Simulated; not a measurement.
The system is Bi2Se3 (Paraguanajuatite).

```xyz
5
Lattice="2.0715 1.1960 9.5453 -2.0715 1.1960 9.5453 0.0000 -2.3920 9.5453" Properties=species:S:1:pos:R:3 pbc="T T T"
Bi    0.0000    0.0000   17.1587
Bi    0.0000    0.0000   11.4773
Se    0.0000    0.0000   22.5738
Se    0.0000    0.0000    6.0622
Se    0.0000    0.0000    0.0000
```

Base run:

- Program: an electronic-structure code
- Functional: PBE
- Potentials or basis: all-electron PAW datasets made for the crystal
- Cutoff: 240 eV
- Density cutoff: 960 eV
- k mesh: 8 × 8 × 8
- Occupations: fermi-dirac, width 0.05 eV
- Spin: no spin polarisation

Its results: band gap on the k mesh 0.22 eV, direct; pressure 2.6 GPa; largest force 0.160 eV/Å.

Question: After a change of settings the same cell gave: band gap on the k mesh 0.23 eV, indirect (least direct gap 0.40 eV); pressure 4.9 GPa; largest force 0.582 eV/Å. Which change was it?
A. functional from PBE to BLYP; potentials or basis from all-electron PAW datasets made for the crystal to all-electron LAPW, scalar-relativistic; cutoff from 240 eV to 208 eV; density cutoff from 960 eV to 830 eV
B. potentials or basis from all-electron PAW datasets made for the crystal to all-electron LAPW, inner shells corrected to Dirac's equation; cutoff from 240 eV to 207 eV; density cutoff from 960 eV to 830 eV
C. potentials or basis from all-electron PAW datasets made for the crystal to all-electron LAPW, non-relativistic; cutoff from 240 eV to 207 eV; density cutoff from 960 eV to 827 eV
D. potentials or basis from all-electron PAW datasets made for the crystal to all-electron LAPW, point nuclei; cutoff from 240 eV to 207 eV; density cutoff from 960 eV to 829 eV

Answer: C.

Caveats: spin-orbit coupling is left out, which as a rule narrows the gap of such compounds by several tenths of an eV; relativity is left out, which matters for the heavier elements (some runs).

Not every run made on this cell is shown here.

Time and hardware: 13 timed runs behind this (inputs of 5 atoms) took 11 s to 6.9 min of wall time each (median 35 s), on 4 threads of various AMD EPYC, Arm Neoverse and Intel Xeon processors. Of these: BLYP band structure, 32 s; PBE single point (5 runs), 11 to 61 s each; PBE band structure, 47 s. Launch command: `dft run input.yaml --threads 4 --pin off --max-ram 12288MiB --backend cpu --events-out ev --progress --plain --runs-dir out`. Each time covers all that its run computed. The hosts were shared with other jobs. The program was a development build.
